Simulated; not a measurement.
Here is a calculation.

The input input.yaml:

```yaml
crystal:
  lattice:
    - [0.0, 3.0125, 3.0125]
    - [3.0125, 0.0, 3.0125]
    - [3.0125, 3.0125, 0.0]
  atoms:
    - { symbol: La, position: [0.0, 0.0, 0.0] }
    - { symbol: P, position: [0.5, 0.5, 0.5] }
kpoints:
  mp_grid: { grid: [8, 8, 8] }
scf:
  occupations: { method: fermi_dirac, width: 0.05 }
hamiltonian:
  xc: revpbe
  dispersion: d4
  pseudopotentials: { kind: all_electron, lapw: { basis_error: 0.001 } }
output:
  forces: true
  stress: true
relax:
  f_tol: 0.005
  max_steps: 60
  cell: {}
```

Potentials or basis: all-electron LAPW, scalar-relativistic.

Run with:

```console
$ dft run input.yaml --threads 2 --pin off --max-ram 6144MiB --backend cpu --events-out ev --progress --plain --runs-dir out
```

What does it give for the relaxed cell?

a = 4.242 Å, b = 4.242 Å, c = 4.242 Å, α = 60.00°, β = 60.00°, γ = 60.00°.

Estimate the space group after relaxing (to 0.05 Å).

Fm-3m (No. 225).

Estimate the relaxed volume.

26.98 Å³/atom.

The path:
```tsv
step	energy change (eV)	largest force (eV/Å)	volume (Å³)
1	0.0000	0.0000	54.68
2	-0.0022	0.0000	53.97
3	-0.0022	0.0000	53.97
```

The run has no spin-orbit coupling, so splittings on La are missing.

The revPBE+D4 cell relaxation behind this (2 atoms in its input) needed 9.1 s of wall time on 2 threads of Arm Neoverse V1, with a peak memory of 0.28 GiB. The host was shared, and the program was a development build.
